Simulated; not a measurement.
What DFT gives for ScCuO2

```xyz
8
Lattice="3.2742 0.0000 0.0000 -1.6371 2.8355 0.0000 0.0000 0.0000 11.5589" Properties=species:S:1:pos:R:3 pbc="T T T"
Cu   -0.0002    1.8904    2.8897
Cu    1.6369    0.9451    8.6692
Sc    0.0000    0.0000    0.0000
Sc    0.0000    0.0000    5.7794
O    -0.0002    1.8904    1.0384
O     1.6369    0.9451    6.8179
O    -0.0002    1.8904    4.7410
O     1.6371    0.9454   10.5204
```

Single point with PBE, with U_eff = 5.34 eV on Cu d (all-electron-ortho-atomic projectors), no spin polarisation. Cutoff 420 eV, PAW datasets, 12×12×4 Γ-centred k mesh, fermi-dirac filling (width 0.1 eV).

What is the band gap?

The gap is 3.08 eV, indirect (the least direct gap found is 3.23 eV). A semilocal functional usually gives too small a gap.

Where is the largest force?

The largest is on O8 (and as large on other atoms): 0.66 eV/Å, components (0.00, 0.00, 0.66). It makes 180° with the line to a nearest neighbour, Cu2 at 1.85 Å, pointing away from it.

Describe some of the short contacts.

Cu–O at 1.85 Å: least valence density 0.81 e/Å³ and ELF 0.23 there. Sc–O at 2.16 Å: least valence density 0.45 e/Å³ and ELF 0.15 there. Both are smooth PAW fields, read partly inside the augmentation spheres.

How is the charge shared?

Bader charges in e: Sc +2.04, Cu +0.53, O -1.28. In the mean Sc gives up most and O takes most.

What does the stress say?

The pressure is -2.6 GPa (compression positive), so with the atoms held at these fractions the cell would first shrink. The principal stresses -4.0, -4.0, 0.1 GPa differ, so its shape would change too.

Which orbitals make up the band edges?

Within 0.7 eV of the edges, the states project mainly on Cu d (48 %) and O p (37 %) below the gap and on Sc d (55 %) and Cu s (15 %) above it.

Origin: a database entry at a rescaled volume.

Cost: 60 s on 1 thread of Intel(R) Xeon(R) 6975P-C (Granite Rapids) (shared host), peak memory 0.85 GiB (start from a saved density). The time holds forces, stress, Bader, DOS, bands, ELF.
